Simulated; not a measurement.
**Random displacements in HfS₃**

Level of theory: DFT r2SCAN, scalar-relativistic, plane waves, PAW. Cutoff 500 eV, Γ-centred 6×8×4 k-points, Gaussian smearing of 0.05 eV. Spin–orbit coupling is left out, which matters for the heavy elements here. No spin polarisation. Energies are free energies at this smearing, counted from the undisturbed cell; pressure is positive in compression.

The starting cell (relaxed at this level; it needn't be the usual structure):

```
CELL_PARAMETERS angstrom
5.14253 0.00000 0.00337
0.00000 3.60870 0.00000
-1.20192 0.00000 9.14743
ATOMIC_POSITIONS crystal
Hf 0.28504 0.75000 0.65079
Hf 0.71496 0.25000 0.34921
S 0.87704 0.75000 0.17922
S 0.12296 0.25000 0.82078
S 0.23796 0.25000 0.44837
S 0.76204 0.75000 0.55163
S 0.52686 0.25000 0.82055
S 0.47314 0.75000 0.17945
```

The cell holds layers and no dispersion correction was added, so their binding is poorly described.

After a displacement of all atoms with no net shift and a strain of the cell, the run gives ΔE = 420.3 meV/atom; stress (xx, yy, zz, yz, xz, xy; compression positive) (9.19, 19.97, 15.03, 8.56, 0.47, 6.34) GPa; gap on the mesh 1.33 eV.

| atom | Fx (eV/Å) | Fy | Fz |
| --- | --- | --- | --- |
| Hf1 | -3.830 | -4.468 | -7.186 |
| Hf2 | -1.666 | 0.473 | 5.542 |
| S3 | 3.442 | -0.098 | -4.253 |
| S4 | -1.310 | -0.350 | 1.220 |
| S5 | -0.637 | -0.008 | 0.978 |
| S6 | 0.963 | 0.087 | 0.488 |
| S7 | 4.418 | 5.343 | 5.281 |
| S8 | -1.380 | -0.979 | -2.070 |

(1) Which displacements (Å, in the unstrained cell) and strain were applied?

Results:

(1)
```csv
atom,ux,uy,uz
Hf1,0.18,0.01,0.15
Hf2,0.06,0.03,-0.19
S3,-0.20,-0.01,0.10
S4,0.07,0.13,-0.02
S5,0.08,-0.05,-0.15
S6,-0.04,0.03,0.01
S7,-0.05,-0.23,-0.09
S8,-0.11,0.08,0.18
```
Strain (Voigt, engineering shear): (0.0189, 0.0027, -0.0616, -0.0435, 0.0079, -0.0250).

Cost: 1 run of about 4.4 core-minutes, on Intel Xeon Processor @ 2.50GHz (Skylake/Cascade Lake) (shared hosts).